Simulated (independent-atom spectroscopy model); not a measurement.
**X-ray fluorescence of NbNO**

Material: NbNO, density 6.387 g/cm³ (from a cell in the Crystallography Open Database). Calculated with the Sherman equation for a thick sample under monochromatic light: primary fluorescence only, ideal detector. Only a fixed set of main lines is modelled (Kα, Kβ; from Sc Lℓ, Lη, Lα, Lβ1-4,6,15, Lγ1-3; from Gd Mα and Mβ, which are rough), and Siegbahn partners within 80 eV are merged at their weighted mean. Lines under 1 keV or 0.3 % are left out.

Input settings:

```yaml
task: "xrf"
elements: ["Nb", "N", "O"]
counts: [1, 1, 1]
density: 6.387   # g/cm^3
photon_energy: 20.216   # keV
incidence_angle: 60   # deg
take_off_angle: 40   # deg
```

Conditions: 20.216 keV photons, incidence 60°, take-off 40° from the surface.

```
energy (keV)  assignment  relative intensity  depth (μm)
       2.166    Nb Lα1,2                0.51         1.4
      16.521      Nb Kα2                52.1          17
      16.615      Nb Kα1               100.0          17
      18.617    Nb Kβ1,3                27.2          19
      18.952      Nb Kβ2                 4.1          19
```

The depth is the 1/e sampling depth of each line in this geometry.

No peak is listed for N, O: its lines are not excited, lie outside the range or fall under the cut.
